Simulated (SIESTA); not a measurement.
# RbCl under changes of volume

One of the cells (31.098 Å³/atom); the others are scaled copies at fixed shape and fractional positions:

```xyz
2
Lattice="3.9620 0.0000 0.0000 0.0000 3.9620 0.0000 0.0000 0.0000 3.9620" Properties=species:S:1:pos:R:3 pbc="T T T"
Rb    0.0000    0.0000    0.0000
Cl    1.9810    1.9810    1.9810
```

Measurements of this composition are mostly on another form, of space group No. 225.

* Program: SIESTA 5.4.2
* Functional: PBE
* Potentials or basis: PseudoDojo 0.4 standard (PBE files)
* Basis: DZP (energy shift 0.002 Ry; d shell added on Rb)
* Grid cutoff: 800 Ry
* Energy shift: 0.002 Ry
* k mesh: 7 × 7 × 7
* Occupations: fermi-dirac, width 0.05 eV
* Spin: no spin polarisation

```csv
volume (Å³/atom),energy over the lowest point (meV/atom),pressure (GPa),gap on the mesh (eV)
28.658,?,?,?
29.268,10.90,1.6,5.20
29.878,5.68,1.1,5.10
31.098,0.44,0.3,4.91
31.707,0.00,-0.1,4.82
32.317,0.88,-0.4,4.74
```

**Question.** What does the run at 28.658 Å³/atom give?

**Answer.** Energy over the lowest point 18.09 meV/atom; pressure 2.1 GPa; gap on the mesh 5.31 eV.

Worked out: A Birch-Murnaghan fit of order 3 (a polynomial in V^(-2/3)) to the other rows has its minimum at 31.59 Å³/atom with B0 = V·E''(V) = 17.7 GPa and B' = 4.8. It gives 18.11 meV/atom at 28.658 Å³/atom, against the run's 18.09, and -dE/dV = 2.2 GPa, against 2.1. A straight line through the other rows of the gap, of slope -4.67 eV per unit of ln V, extrapolates to 5.30 eV, against the run's 5.31.

Energies are extrapolated to zero smearing.

Caveats: semicore shells carry a single zeta, which can move pressures by several GPa and volumes by a few percent; an odd mesh through Γ misses points on the zone boundary, where band edges often lie; the basis of atomic orbitals isn't converged, which shifts pressures, moduli and gaps. Spin-orbit coupling on Rb is left out.

Time and hardware: 6 timed runs behind this (PBE single point; inputs of 2 atoms) took 89 s to 1.8 min of wall time each (median 93 s), on one thread of Intel Xeon Platinum 8259CL (Skylake/Cascade Lake). Launch command of the longest: `siesta RbCl.fdf > RbCl.out 2>&1`. The hosts were shared, so the times are rough.
